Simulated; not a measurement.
A plane-wave DFT run (scalar-relativistic PAW potentials unless the input names others): input and command.

```yaml
crystal:
  lattice:
    - [3.4135078675, 0.0, 0.0]
    - [0.3483379167, 3.3956879505, 0.0]
    - [0.0, 0.0, 25.8617357746]
  atoms:
    - { symbol: Sn, position: [0.5, 0.5, 0.3286709011] }
    - { symbol: Sn, position: [0.0, 0.0, 0.4171121904] }
    - { symbol: Sn, position: [0.5, 0.5, 0.5098054708] }
    - { symbol: Sn, position: [0.0, 0.0, 0.598137978] }
    - { symbol: Ge, position: [0.0, 0.5, 0.6844210732] }
basis:
  ecutwfc: 420
kpoints:
  mp_grid: { grid: [9, 9, 1] }
hamiltonian:
  xc: pbesol
scf:
  occupations: { method: gaussian, width: 0.1 }
  max_iter: 3
output:
  forces: true
  eigenvalues: true
efield:
  axis: 3
  dipole_correction: true
  ramp_width: 0.04
```

```bash
dft run input.yaml --threads 1 --pin off --max-ram 2560MiB --backend cpu --events-out ev --progress --plain --runs-dir out
```

Abridged log:
```
Basis set: ecut = 420 eV, 5917 PW (Γ), exchange–correlation on 48×48×360 points (8 copies of the dense FFT grid, shifted against one another)
Bands: 42, of which v1, the nominal top of the filled ones, is band 35 counted from 1 (34 counted from 0)
Symmetry: 2 space group operations
k-points: 41 of 81
SCF iter   1: F=—  HF=-28051.041612 eV  |F-HF|=—  |Δ(HF+E_count)|=         —  Δρ=2.41e-3  dr2=3.15e-1  ethr=1.77e-3  p=-0.019 e·Å  D=-1.18e-2 V/Å  ΔV_dip=0.30 eV  dr2_dipole=1.85e-1  V_vac-E_F(+/−)=4.59/4.28 eV  ⟨swp⟩=7.0  Hψ=17531  notcnv=0
efield: sawtooth ramp at fractional position 0.9865 (placed from the atoms, in the widest stretch of the axis that holds none; the zero of the levels goes with the place), width 0.0400; the density the first Hamiltonian is built on has a dipole p = -0.019 e·Å; the dipole correction subtracts the counter field D = -1.18e-2 V/Å, which shifts the + side's vacuum level by +0.30 eV against the − side's; the planar-averaged density in the ramp window peaks in size at 9.6e-6 e/Å³
SCF iter   2: F=—  HF=-28051.032970 eV  |F-HF|=—  |Δ(HF+E_count)|=   8.64e-3  Δρ=1.25e-3  dr2=4.25e-2  ethr=4.50e-4  p=-0.039 e·Å  D=-2.36e-2 V/Å  ΔV_dip=0.61 eV  dr2_dipole=2.55e-2  V_vac-E_F(+/−)=4.70/4.09 eV  ⟨swp⟩=7.0  Hψ=10348  notcnv=0
SCF iter   3: F=—  HF=-28051.029967 eV  |F-HF|=—  |Δ(HF+E_count)|=   3.00e-3  Δρ=2.83e-4  dr2=4.87e-4  ethr=6.08e-5  p=-0.032 e·Å  D=-1.96e-2 V/Å  ΔV_dip=0.51 eV  dr2_dipole=2.04e-4  V_vac-E_F(+/−)=4.64/4.14 eV  ⟨swp⟩=5.9  Hψ=8871  notcnv=0
```

Q: What is wrong with this input?

A: The fault is too few SCF iterations (scf.max_iter: not typed → 3, the first being the value of the sound run). Setting it back cures it. The log, from which this was withheld above, says: «Error: did not converge after 3 iterations: dr2 = 4.87e-4 (threshold 1.00e-7), under the density mixer `msr1`, which `scf.mixing.algorithm: auto` chose by the deck's other keys (type `scf.mixing.algorithm: msr1` to keep it); raise `scf.max_iter`, which need not help a stalled SCF, or adjust the mixing (`scf.mixing`) or, under a smearing, its width (`scf.occupations.width` …» The run stopped without converging. A reference run on usual settings, whose relaxation ended at this geometry, converged, and the end of its own relaxation has largest force 0.214 eV/Å (on an atom or along a direction that it held fixed), no gap on the mesh.

It took 46 s on 1 thread of Arm Neoverse V1, on a shared host, peak memory 0.61 GiB.